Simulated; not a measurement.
# Field gradients of CaF2 with yttrium replacing Ca from run to run

Cell of run 1: a supercell of CaF2 (fluorite type, Fm-3m) built from a refined structure from the COD, with all atoms left at the host's positions.

```cif
data_Ca7YF16
_symmetry_space_group_name_H-M 'Fm-3m'
_symmetry_Int_Tables_number 225
_cell_length_a 10.9240
_cell_length_b 10.9240
_cell_length_c 10.9240
_cell_angle_alpha 90.000
_cell_angle_beta 90.000
_cell_angle_gamma 90.000
loop_
_atom_site_label
_atom_site_type_symbol
_atom_site_symmetry_multiplicity
_atom_site_Wyckoff_symbol
_atom_site_fract_x
_atom_site_fract_y
_atom_site_fract_z
Y Y 4 a 0.0000 0.0000 0.0000
Ca2 Ca 24 d 0.2500 0.2500 0.0000
Ca8 Ca 4 b 0.5000 0.5000 0.5000
F9 F 32 f 0.1250 0.1250 0.1250
F12 F 32 f 0.6250 0.3750 0.3750
```

One atom of each set is listed; the run and its k-mesh use a cell of 24 atoms with edges of 7.72, 7.72, 7.72 Å.

Relaxed positions (PBE, cell held):

Y (0.0000, 0.0000, 0.0000)
Ca2 (0.2500, 0.2500, 0.0000)
Ca8 (0.5000, 0.5000, 0.5000)
F9 (0.1207, 0.1207, 0.1207)
F12 (0.6271, 0.3729, 0.3729)

All runs are DFT with the program (plane waves and PAW, scalar-relativistic unless spin–orbit coupling is named, Γ-centred meshes, Fermi–Dirac smearing where given) in this cell, at cell charge +1.

Run 1: PBE, atoms at the host's positions; 420 eV, 3×3×3 k-points, smearing 0.01 eV.
Run 2: PBE, atoms relaxed; 420 eV, 3×3×3 k-points, smearing 0.01 eV.
Run 3: r2SCAN, at the relaxed atoms; 500 eV, 3×3×3 k-points, smearing 0.01 eV.

```
run  Ca2 V_zz (η)  F9 V_zz (η)  F12 V_zz (η)
  1   0.76 (0.89)  1.86 (0.00)  -0.15 (0.00)
```

The results of the other runs, out of order. V_zz in 10²¹ V/m²; 3 of the 5 sets of like atoms are followed.

| result | Ca2 V_zz (η) | F9 V_zz (η) | F12 V_zz (η) |
| --- | --- | --- | --- |
| A | -0.85 (0.73) | 1.31 (0.00) | 0.15 (0.00) |
| B | -0.87 (0.75) | 1.21 (0.00) | 0.19 (0.00) |

Task: Which result belongs to which run?

Result: A is run 2, B is run 3. Taken one at a time, the positions of the atoms (as given or relaxed) move the tensors on these sites by up to 0.56 (largest principal value of the change, on F9), the functional (r2SCAN with its higher cutoff) by 0.10 (F9). On some sites the largest principal value moves to another axis from run to run, and the sign of V_zz can flip with it. On Ca2 η is near 1, so the change of sign is little more than a relabelling of axes. The defect's own atom has next to no gradient in any run.

The defect repeats with the cell of 24 atoms, so it feels its images: sites between two images don't show the values beside a lone defect, and zeros or small values of η there can come from the images' arrangement. A uniform background compensates the cell's charge. Without spin–orbit coupling (the program notes it for Y) the gradients can shift by some per cent, and by up to a factor of two, as the program warns. The relaxation keeps the site symmetry m-3m of the start, so the impurity can't leave its site; a start off the site could end lower. In run 1 the atoms aren't at the calculated equilibrium (largest force 0.85 eV/Å).

Run times: 3 timed runs behind this (inputs of 24 atoms) needed 24 to 47 s of wall time each, on one thread of Arm Neoverse V1. Launch command: `dft run input.yaml --threads 1 --pin off --max-ram 2560MiB --backend cpu --events-out ev --progress --plain --runs-dir out`. The machines were shared, so the times are rough. The program was a development build.
